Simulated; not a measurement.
## ThTe: strain and displacement

```yaml
crystal:
  lattice:
    - [3.82700, 0.00000, 0.00000]
    - [0.00000, 3.82700, 0.00000]
    - [0.00000, 0.00000, 3.82700]
  atoms:
    - { symbol: Th, position: [0.00000, 0.00000, 0.00000] }
    - { symbol: Te, position: [0.50000, 0.50000, 0.50000] }
```

Atom numbers follow the list: Th1, Te2.

The cell is COD entry 9008792, as deposited and not checked against the literature; nothing was relaxed.

No spin–orbit coupling, which matters for the heavy atoms here.

These are results of DFT, PBE, all-electron PAW with datasets made for the crystal, scalar-relativistic, not measurements.

Numerical set-up: a Γ-centred 9×9×9 k mesh, Fermi–Dirac smearing of 0.05 eV, cutoff 280 eV (chosen by the program for this cell), no spin polarisation.

The unchanged cell is at 1.88 GPa, so energy changes include a term −P ΔV where the volume moves.

In a metal, stresses and small energies carry noise from the k mesh.

x, y and z are the Cartesian axes of the cell as listed; fractional coordinates follow a strain, and an engineering shear is twice the off-diagonal strain component.

With this change (z strained by +4 % at fixed volume), what becomes of the energy and stress?

Energy change +24 meV/atom; stress change (xx, yy, zz, yz, xz, xy) 2.43, 2.43, -4.30, 0.00, 0.00, 0.00 GPa, compression positive.

With x and y strained by +1 %, z held: energy change -3 meV/atom; stress change (xx, yy, zz, yz, xz, xy) -2.15, -2.15, -0.98, 0.00, 0.00, 0.00 GPa, compression positive.

With atom 1 (Th) moved by (0.0462, 0.0462, 0.0462) Å: energy change +7 meV/atom; stress change (xx, yy, zz, yz, xz, xy) 0.17, 0.17, 0.17, 0.15, 0.15, 0.15 GPa, compression positive; change of the force on Th1 (-0.208, -0.208, -0.208) eV/Å.

What force constant does this one finite step give for Th1 along its displacement (all its periodic images move with it)?

k = −ΔF·u/|u|² = 4.51 eV/Å², so the force pulls the atom back.

Cost: 4 timed runs behind this (inputs of 2 atoms) took 12 to 24 s of wall time each, on one thread of AMD EPYC 9R14 (Zen 4) or Intel Xeon Platinum 8488C (Sapphire Rapids). Launch command: `dft run input.yaml --threads 1 --pin off --max-ram 2048MiB --backend cpu --events-out ev --progress --plain --runs-dir out`. The hosts were shared with other jobs. The program was a development build.
